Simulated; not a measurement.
CrN:

```
Cr N
1.0
     2.93230    0.00000    0.00000
     0.00000    2.93230    0.00000
     0.00000    0.00000    4.13465
Cr N
2 2
Cartesian
  1.4662 0.0000 1.1159
  0.0000 1.4662 3.0188
  0.0000 1.4662 0.9716
  1.4662 0.0000 3.1630
```

The cell is a database's computed one.

A run of the program on this cell left the log below. Logs are shortened: lines on timing, memory, paths and dates and some standing lists are left out, and cuts for length are marked.

```text
Warning: RAYON_NUM_THREADS=2 ignored (pool sized by the plan → 2); use --threads N
Engine: dft, aarch64-unknown-linux-gnu
Pseudopotentials: kind: paw
Pseudopotential: Cr, paw, valence charge 14, recommended cutoff 420 eV (normal), Cr.paw
Pseudopotential: N, paw, valence charge 5, recommended cutoff 420 eV (normal), N.paw
Functional definition: PBEsol
  exchange = pbesol_x
  correlation = pbesol_c
Crystal: 4 atoms, lattice volume = 35.551 Å³
Basis set: ecut = 420 eV, 673 PW (Γ), exchange–correlation on 40×40×60 points (8 copies of the dense FFT grid, shifted against one another)
Bands: 25, of which v1, the nominal top of the filled ones, is band 19 counted from 1 (18 counted from 0)
Symmetry: 8 space group operations
Space group: P4mm (ITA 99), of the structure as read, at distance tolerance 3.3e-5 Å
Magnetic group: BNS 99.163 (UNI 823), of the structure as read, at distance tolerance 3.3e-5 Å
k-points: 60 of 567 (time reversal used)
Non-local potential: Cr, projectors of the file, l = 0: 3, l = 1: 2, l = 2: 3, l = 3: 1
Non-local potential: N, projectors of the file, l = 0: 2, l = 1: 2, l = 2: 1
PAW form: soft (Blöchl's): semilocal exchange-correlation on the pseudo side does not see the compensation charge
PAW frozen core: Cr, regenerated for the run's functional, and the local potential with it (the file was generated under x = pbe(κ = 0.804, μ = 0.2195149727645171), c = pbe(β = 0.06672455060314922))
PAW frozen core: N, regenerated for the run's functional, and the local potential with it (the file was generated under x = pbe(κ = 0.804, μ = 0.2195149727645171), c = pbe(β = 0.06672455060314922))
PAW one-centre angular grid: Cr, 590 points (default); XC on 64 Gauss nodes
PAW one-centre angular grid: N, 110 points (default); XC on 64 Gauss nodes
Initial density: superposition of atomic densities (chi_scale 0.1, normalization cell, long waves kept (reshape's long-wave potential 0.01 eV rms))
Starting moments: Σ|m| = 3.14 μB on 2 of 4 sites
Initial wavefunctions: pseudopotential atomic-orbital guess
[... 17 lines left out ...]
SCF 1 converged in 13 iterations: F = -7457.387139 eV  dr2 = 7.02e-8
  greatest PAW one-centre occupation: 1.000 electrons in one spin orbital (limit 2), on the Cr atom at site 0 (counted from 0), in its partial waves of l = 0
SCF converged after 13 iterations
Magnetization: -0.0001 μB (19.0000 up, 19.0000 down)
Absolute magnetization: 4.7071 μB (∫|ρ↑−ρ↓|, with the PAW one-centre terms)
Spin contamination: 2.1187 ħ² per cell (⟨S²⟩ above its minimum at these occupations)
Per-site moments (μB) at R_I (Å): [(-1.9302937144616261, 0.8444576524828126), (1.930230458343161, 0.8444576524828126), (-0.017671406369383556, 0.8444576524828126), (0.017661131426671615, 0.8444576524828126)]
Free energy (F): -7457.387139 eV
Harris-Foulkes:  -7457.387139 eV  (|F-HF|=6.62e-8)
Internal energy: -7457.366205 eV  (E = F + TS)
E sigma→0 (E₀):  -7457.376672 eV
Entropy (-TS):   -0.020934 eV (-5.233 meV/atom)
Fermi energy:    16.904328 eV
--- Per-component energies (eV) ---
  E_band       = -288.697482
  E_kinetic    = 943.743033
  E_local      = -2798.520643  (includes V_loc(G=0)·N_el)
  E_nonlocal   = 254.355843
  E_hartree    = 1166.839740
  E_xc         = -395.376584
  E_vxc        = -506.048707  (∫ρ·V_xc dr)
  E_paw        = -2580.262386  (= ΣΔE_a)
  E_vpaw       = -515.907526  (= ΣTr[D̂ρ^β])
  E_aug_tail   = 0.000727  (compensation charges beyond the density's cutoff)
  E_ewald      = -4048.522132
  E_core_change = 0.376197  (= ΣΔE_core)
  E_smearing   = -0.020934  (= −TS)
  E_closure    = 0.000000  (closes the sum)
  Σ components = -7457.387139   (vs F -7457.387139, Δ=0.00e0)
--- Forces (eV/Å), atoms counted from 1 ---
  atom   1  Cr    -0.00000000     0.00000000    -0.31363615
  atom   2  Cr     0.00000000     0.00000000     0.31359117
  atom   3  N     -0.00000000     0.00000000     0.29914411
  atom   4  N      0.00000000     0.00000000    -0.29916031
  max |Σ_I F_I| component: 6.12e-5 eV/Å
--- Stress (GPa, compression-positive) ---
      -15.085178       0.000000      -0.000000
        0.000000     -15.085178       0.000000
       -0.000000       0.000000     -12.605167
  P = ⅓ Tr σ = -14.2585 GPa (-142.585 kbar)
--- Band table (eV; the first three rows and the last of 120) ---
  k-point 0 ↑: bands = ["-55.8330", "-53.5090", "-27.3666", "-27.2320", "-27.2320", "-25.0556", "-24.9632", "-24.9632", "-0.3052", "1.7993", "10.6758", "13.3772", "13.8818", "13.8818", "15.1694", "15.1694", "15.4742", "15.6072", "15.6072", "16.1809", "16.2880", "16.5059", "17.8176", "18.7101", "18.7101"]
  k-point 1 ↑: bands = ["-55.8329", "-53.5090", "-27.3662", "-27.2318", "-27.2318", "-25.0580", "-24.9634", "-24.9634", "-0.1749", "1.7540", "10.5406", "13.4295", "13.7968", "13.7968", "14.2629", "14.8058", "14.8058", "16.0639", "16.0639", "16.1986", "16.2052", "17.4754", "17.7956", "18.8202", "18.8202"]
  k-point 2 ↑: bands = ["-55.8328", "-53.5091", "-27.3654", "-27.2313", "-27.2313", "-25.0634", "-24.9638", "-24.9638", "0.1847", "1.5808", "10.3578", "12.7552", "13.5585", "13.6136", "13.6136", "14.4532", "14.4532", "16.0082", "16.2403", "16.6287", "16.6287", "17.7441", "18.3475", "19.0641", "19.0641"]
  k-point 59 ↓: bands = ["-55.8096", "-53.4840", "-27.3454", "-27.3447", "-27.3398", "-25.0881", "-25.0879", "-25.0400", "2.1238", "2.1958", "10.6211", "10.9102", "11.2227", "11.6780", "11.8227", "12.0844", "16.0890", "16.0954", "16.7959", "18.0509", "18.6428", "18.6684", "19.0497", "19.4916", "19.8102"]
```

**Question.** Write the input and the command behind it.

**Answer.** Single point with PBEsol, collinear spin, random start. The files as run (others can give the same):

input.yaml
```yaml
crystal:
  lattice:
    - [2.9323028812, 0.0, 0.0]
    - [0.0, 2.9323028812, 0.0]
    - [0.0, 0.0, 4.134653]
  atoms:
    - { symbol: Cr, position: [0.5, 0.0, 0.26988], spin: -1.38 }
    - { symbol: Cr, position: [0.0, 0.5, 0.73012], spin: 1.76 }
    - { symbol: "N", position: [0.0, 0.5, 0.234995] }
    - { symbol: "N", position: [0.5, 0.0, 0.765005] }
hamiltonian:
  xc: pbesol
  pseudopotentials: { kind: paw }
magnetization:
  spin_polarized: true
kpoints:
  mp_grid: { grid: [9, 9, 7] }
scf:
  occupations: { method: fermi_dirac, width: 0.05 }
output:
  forces: true
  stress: true
  eigenvalues: true
  write_density: true
  write_potential: true
  elf: true
  volumetric_format: npy
```

Potentials or basis: built-in PAW.
Launch:
```sh
$ dft run input.yaml --threads 2 --pin off --max-ram 5632MiB --backend cpu --events-out ev --progress --plain --runs-dir out
```

Caveat: the pressure holds a Pulay correction of +0.6 GPa for the finite cutoff; the PAW data sets come from PBE, with cores solved anew for the run's functional, which leaves a small shift of forces and pressure.

The PBEsol single point behind this (4 atoms in its input) took 12 s of wall time on 2 threads of Arm Neoverse V1, with a peak memory of 0.43 GiB. The host was shared, and the program was a development build.
